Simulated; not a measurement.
**TaP under changes of volume**

One of the cells (15.756 Å³/atom); the others are scaled copies at fixed shape and fractional positions:

```xyz
4
Lattice="-1.6625 1.6625 5.7007 1.6625 -1.6625 5.7007 1.6625 1.6625 -5.7007" Properties=species:S:1:pos:R:3 pbc="T T T"
Ta    0.0000    0.0000    8.5463
Ta    1.6625    0.0000    5.6960
P     0.0000    0.0000    1.8974
P     0.0000    1.6625    4.7477
```

The cell is a database's computed one.

| Property | Result |
| --- | --- |
| Program | unnamed code |
| Functional | PBEsol |
| Potentials or basis | all-electron LAPW, scalar-relativistic |
| Cutoff | 258 eV (chosen from the basis error) |
| Basis error allowed | 0.001 eV/atom |
| k mesh | 11 × 11 × 11 |
| Occupations | fermi-dirac, width 0.05 eV |
| Spin | no spin polarisation |

```tsv
volume (Å³/atom)	energy over the lowest point (meV/atom)	pressure (GPa)	largest force (eV/Å)
14.811	19.07	10.0	0.040
15.126	4.63	4.8	0.030
15.441	0.00	0.0	0.021
15.756	4.18	-4.2	0.013
16.071	16.31	-8.0	0.005
16.386	?	?	?
16.702	61.25	-14.6	0.007
```

Q: What does the run at 16.386 Å³/atom give?

A: Energy over the lowest point 35.57 meV/atom; pressure -11.5 GPa; largest force 0.001 eV/Å.

Worked out: A Birch-Murnaghan fit of order 3 (a polynomial in V^(-2/3)) to the other rows has its minimum at 15.44 Å³/atom with B0 = V·E''(V) = 220 GPa and B' = 4.3 at fixed shape and positions, which overstates the stiffness. It gives 35.53 meV/atom at 16.386 Å³/atom, against the run's 35.57, and -dE/dV = -11.5 GPa, against -11.5.

Energies are extrapolated to zero smearing.

The runs don't all hold the same shells in valence.

Timing: 7 timed runs behind this (PBEsol single point; inputs of 4 atoms) took 2.7 to 3.3 min of wall time each (median 2.8 min), on 2 threads of Intel Xeon at 2.5 GHz (Skylake/Cascade Lake). Launch command: `dft run input.yaml --threads 2 --pin off --max-ram 8192MiB --backend cpu --events-out ev --progress --plain --runs-dir out`. The hosts were shared, so the times are rough. The program was a development build.
